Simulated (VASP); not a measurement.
A calculation with VASP 6.6.1 of LaSb (ASE script, structure typed inline):

run.py

```python
from ase import Atoms
from ase.calculators.vasp import Vasp
from ase.dft.bandgap import bandgap

atoms = Atoms(
    ['La', 'Sb'],
    cell=[[0.0, 3.245, 3.245], [3.245, 0.0, 3.245], [3.245, 3.245, 0.0]],
    scaled_positions=[[0.0, 0.0, 0.0], [0.5, 0.5, 0.5]],
    pbc=True,
)
calc = Vasp(
    directory='calc',
    xc='pbesol',
    pp='PBE',
    setups='minimal',
    prec='Accurate',
    encut=500,
    ediff=1e-06,
    ismear=0,
    sigma=0.05,
    lreal=False,
    lasph=True,
    nelm=100,
    algo='Normal',
    isif=2,
    lwave=False,
    lcharg=True,
    lelf=True,
    lvhar=True,
    kpts=[7, 7, 7],
    gamma=True,
    nbands=15,
)
atoms.calc = calc

print('energy (eV):', atoms.get_potential_energy())
print('free energy (eV):', atoms.get_potential_energy(force_consistent=True))
print('forces (eV/A):')
print(atoms.get_forces())
print('stress (eV/A^3, Voigt):', atoms.get_stress())
print('Fermi level (eV):', calc.get_fermi_level())
gap, top, bottom = bandgap(calc)
print('band gap (eV):', gap, 'from (spin, k, band)', top, 'to', bottom)
```

Potentials or basis: VASP PAW PBE potentials, release 64 (La, Sb).

Run with:

```console
$ python run.py
```

Task: Write the same calculation in another form: native input, structure from a POSCAR.

Result: As run:

File INCAR:

```
  PREC = Accurate
  ENCUT = 500
  EDIFF = 1E-6
  ISMEAR = 0
  SIGMA = 0.05
  LREAL = False
  LASPH = True
  NELM = 100
  ALGO = Fast
  ISIF = 2
  LWAVE = False
  LCHARG = True
  GGA = PS
  LELF = True
  LVHAR = True
```

File KPOINTS:

```
Automatic mesh
0
Gamma
  7 7 7
```

File POSCAR:

```
LaSb
1.0
    0.0000000000      3.2450000000      3.2450000000
    3.2450000000      0.0000000000      3.2450000000
    3.2450000000      3.2450000000      0.0000000000
La Sb
1 1
Cartesian
    0.0000000000      0.0000000000      0.0000000000
    3.2450000000      3.2450000000      3.2450000000
```

Potentials or basis: VASP PAW PBE potentials, release 64 (La, Sb).

Run with:

```console
$ cat potpaw_PBE.64/La/POTCAR potpaw_PBE.64/Sb/POTCAR > POTCAR
$ mpirun -np 1 vasp_std > vasp.out
```

Both were run:

|  | ASE script, structure typed inline | native input, structure from a POSCAR |
| --- | --- | --- |
| Pressure | -1.0 GPa | -1.0 GPa |
| Band gap on the k mesh | none (metal or under the smearing width) | none (metal or under the smearing width) |

Keys that steer only the numerical path or the files written may differ.

Caveat: the PAW data sets were made with another functional, which shifts forces and pressure a little.

Timing: of two timed runs behind this (PBEsol single point; inputs of 2 atoms), the shorter took 23 s of wall time and the longer 35 s, on one MPI rank of AMD EPYC 9R45 (Zen 5). The hosts were shared, so the times are rough.
